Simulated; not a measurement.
PtSeS:

```
CELL_PARAMETERS angstrom
3.68248 0.00000 0.00000
-1.84124 3.18912 0.00000
0.00000 0.00000 5.42638
ATOMIC_POSITIONS crystal
Pt 0.33333 0.66667 0.00807
Se 0.00000 0.00000 0.76167
S 0.66667 0.33333 0.23026
```

The cell comes from a database or a generator and needn't be the stable form of this composition.

* Program: an electronic-structure code
* Task: single point
* Functional: PBE
* Potentials or basis: built-in PAW
* Cutoff: 420 eV (not typed: the program's choice for these potentials)
* k mesh: 8 × 8 × 5
* Occupations: fermi-dirac, width 0.05 eV
* Spin: no spin polarisation

On this cell: pressure -0.6 GPa; largest force 0.190 eV/Å; band gap on the k mesh 0.54 eV, indirect (least direct gap 0.84 eV).

The same run follows on a disturbed copy (atoms moved at random, drawn with an rms of 0.05 Å):

```
CELL_PARAMETERS angstrom
3.68248 0.00000 0.00000
-1.84124 3.18912 0.00000
0.00000 0.00000 5.42638
ATOMIC_POSITIONS crystal
Pt 0.33207 0.65748 0.00476
Se 0.00052 0.99904 0.76109
S 0.66218 0.32707 0.22363
```

**Question.** What changes?

**Answer.** The energy moves by +0.6 meV/atom; pressure 0.4 GPa; largest force 0.331 eV/Å; band gap on the k mesh 0.59 eV, indirect (least direct gap 0.81 eV).

Forces on the atoms (eV/Å):
```
Pt  -0.183  0.273 -0.040
Se   0.057 -0.221  0.007
S    0.126 -0.051  0.034
```

Stress tensor (GPa, compression positive):
```
-0.07 -0.07  0.18
-0.07  0.55  0.56
 0.18  0.56  0.80
```

Caveats: odd divisions of the mesh miss points on the zone boundary, where band edges often lie, so the gap on the mesh can be too wide; spin-orbit coupling is left out, which moves the levels of the heavy elements; this functional lacks dispersion, which binds the layers, so the pressure and a relaxed spacing across them are unreliable (some runs).

A k mesh can miss the band edges.

Timing: of two timed runs behind this (PBE single point; inputs of 3 atoms), the shorter took 2.4 s of wall time and the longer 12 s, on 2 threads of Arm Neoverse V2. Launch command: `dft run input.yaml --threads 2 --pin off --max-ram 5120MiB --backend cpu --events-out ev --progress --plain --runs-dir out`. The hosts were shared with other jobs. The program was a development build.
